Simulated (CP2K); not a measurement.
## CoTe in CP2K: the effect of starting spin order

Crystal: CoTe.

```xyz
4
Lattice="3.8860 0.0000 0.0000 -1.9430 3.3654 0.0000 0.0000 0.0000 5.3600" Properties=species:S:1:pos:R:3 pbc="T T T"
Te    1.9430    1.1218    4.0200
Te    0.0000    2.2436    1.3400
Co    0.0000    0.0000    2.6800
Co    0.0000    0.0000    0.0000
```

Alike in all runs:

```yaml
Program: CP2K 2026.2
Task: single point
Functional: PBE
Potentials_or_basis: POTENTIAL_UZH Te GTH-PBE-q6, Co GTH-PBE-q17; DZVP-MOLOPT-PBE-GTH basis
Density_cutoff: 11565 eV
k_mesh: 6 × 6 × 4
Occupations: fermi-dirac, width 0.05 eV
```

| starting spin order | energy over the lowest run (meV/atom) | final net moment (μB) | final largest site moment (μB) |
| --- | --- | --- | --- |
| ferromagnetic | ? | ? | ? |
| ferromagnetic start, larger moments | 0.2 | 0.32 | 0.16 |
| antiferromagnetic | 0.0 | 0.00 | 0.28 |
| non-magnetic | 0.5 | 0.00 | 0.00 |
| ferrimagnetic | 0.0 | 0.00 | 0.28 |
| spin-polarised from zero moments | 0.5 | 0.00 | 0.00 |

Task: What does the run with starting spin order ferromagnetic give?

Result: Energy over the lowest run 0.2 meV/atom; final net moment -0.32 μB; final largest site moment 0.16 μB.

Cost: 6 timed runs behind this (PBE single point; inputs of 4 atoms) took 38 s to 6.4 min of wall time each (median 4.6 min), on one thread of Arm Neoverse V1. Launch command: `OMP_NUM_THREADS=1 cp2k.psmp -i cote_scf.inp -o cote_scf.out`. The hosts were shared with other jobs, which can slow a run.
